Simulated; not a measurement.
ZnPt:

```
Pt Zn
1.0
     2.86400    0.00000    0.00000
     0.00000    2.86400    0.00000
     0.00000    0.00000    3.51000
Pt Zn
1 1
Direct
  0.00000 0.00000 0.00000
  0.50000 0.50000 0.50000
```

```yaml
Program: an electronic-structure code
Task: single point
Functional: PBEsol
Potentials_or_basis: built-in PAW
Cutoff: "420 eV (not typed: the program's choice for these potentials)"
k_mesh: 9 × 9 × 8
Occupations: fermi-dirac, width 0.05 eV
Spin: no spin polarisation
```

On this cell: pressure -5.8 GPa; largest force under 0.003 eV/Å; band gap on the k mesh none (metal or under the smearing width).

The same run follows on a disturbed copy (atoms moved at random, drawn with an rms of 0.05 Å):

```xyz
2
Lattice="2.8640 0.0000 0.0000 0.0000 2.8640 0.0000 0.0000 0.0000 3.5100" Properties=species:S:1:pos:R:3 pbc="T T T"
Pt   -0.0477    0.0215   -0.0222
Zn    1.3796    1.3924    1.7483
```

**Question.** What does the disturbed cell give?

**Answer.** The energy (extrapolated to zero smearing) moves by +4.0 meV/atom; pressure -5.6 GPa; largest force 0.259 eV/Å; band gap on the k mesh none (metal or under the smearing width).

Forces on the atoms (eV/Å):
```
Pt  -0.019 -0.238  0.101
Zn   0.019  0.238 -0.101
```

Stress tensor (GPa, compression positive):
```
-5.35  0.02 -0.01
 0.02 -5.48 -0.14
-0.01 -0.14 -5.87
```

Caveats: the PAW data sets come from PBE, with cores solved anew for the run's functional, which leaves a small shift of forces and pressure.

Run times: of two timed runs behind this (PBEsol single point; inputs of 2 atoms), the shorter took 2.1 s of wall time and the longer 7.6 s, on 2 threads of Intel Xeon Platinum 8259CL (Skylake/Cascade Lake). Launch command: `dft run input.yaml --threads 2 --pin off --max-ram 5632MiB --backend cpu --events-out ev --progress --plain --runs-dir out`. The hosts were shared, so the times are rough. The program was a development build.
